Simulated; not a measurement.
Relaxed bulk HfS:

```yaml
crystal:
  lattice:
    - [3.35843, 0.00000, 0.00000]
    - [-1.67921, 2.90848, 0.00000]
    - [0.00000, 0.00000, 3.40749]
  atoms:
    - { symbol: Hf, position: [0.00000, 0.00000, 0.00000] }
    - { symbol: S, position: [0.66667, 0.33333, 0.50000] }
```

Miller indices refer to the conventional cell of P-6m2 (No. 187), a = 3.358 Å, b = 3.358 Å, c = 3.407 Å, α = 90.00°, β = 90.00°, γ = 120.00°.

Consider the (110) slab of 7 planes, 10.1 Å thick with 15 Å of vacuum as cut; outer planes HfS (top) and HfS (bottom), all atoms relaxed.

Theory: DFT PBEsol, scalar-relativistic, plane waves, PAW. Settings: cutoff 420 eV, Γ-centred mesh 10×6×1 on the computed 14-atom cell, Gaussian smearing of 0.10 eV; no spin polarisation. A dipole correction removes the field between periodic images along c.

Question: Estimate the surface energy (mean of both faces).

Answer: 2.12 J/m².

Question: Estimate the work function.

Answer: 3.73 eV.

Question: The top two planes lie 1.679 Å apart in the bulk. How does relaxation change this?

Answer: The spacing becomes 1.613 Å (-4.0 %), and the top plane rumples by 0.279 Å.

Spin-orbit coupling is left out, which matters for the bands of heavy elements.

Wall-clock times, where recorded: PBEsol cell relaxation (2 atoms), 46 s on one thread of Arm Neoverse V1; PBEsol single point (2 runs, 2 to 14 atoms), 17 to 92 s each on one thread of Intel Xeon 6975P-C (Granite Rapids); PBEsol relaxation (14 atoms), 6.6 min on one thread of Intel Xeon 6975P-C (Granite Rapids). This isn't a like-for-like benchmark. The hosts were shared, and the program was a development build.
